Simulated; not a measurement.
Runs of the program on Gd. Symmetry: Im-3m, No. 229, cubic system. Conventional cell: a = 4.050 Å, b = 4.050 Å, c = 4.050 Å, α = 90.00°, β = 90.00°, γ = 90.00°. Gd (site symmetry m-3m) has 8 Gd at 3.51 Å as nearest neighbours. This isn't the form of Gd at room conditions, which is hcp.

```csv
task,level,smearing,gap on the mesh (eV),pressure (GPa),moment (μB)
single point,PBE,gaussian 0.1 eV,none,-0.1,7.59
band structure,r2SCAN,fermi-dirac 0.05 eV,-,(c),7.99
single point,RPBE,gaussian 0.1 eV,none,1.6,(a)
band structure,LDA,fermi-dirac 0.05 eV,-,(b),7.53
band structure,PBEsol,fermi-dirac 0.05 eV,-,-2.3,7.60
```

Alike in all rows: potentials or basis all-electron LAPW, scalar-relativistic; spin collinear, ferromagnetic start; cell as given; k mesh 9 × 9 × 9; cutoff (eV) 163; basis error allowed 0.001 eV/atom.

Question: Fill in the values left out.

Answer: (a) 7.61; (b) -4.2; (c) 0.4.

Caveats: an open f shell can end in a state above the lowest; spin-orbit coupling is left out, which moves the levels of the heavy elements.

A k mesh can miss the band edges, and the runs leave out spin-orbit coupling on Gd.

A gap of «none» marks a metal or a gap under the smearing width.

Timing: 5 timed runs behind this took 6.5 to 15 s of wall time each (median 8.6 s), on 2 threads of Intel Xeon Platinum 8175M (Skylake/Cascade Lake) or Intel Xeon Platinum 8488C (Sapphire Rapids). The hosts were shared with other jobs. The program was a development build.
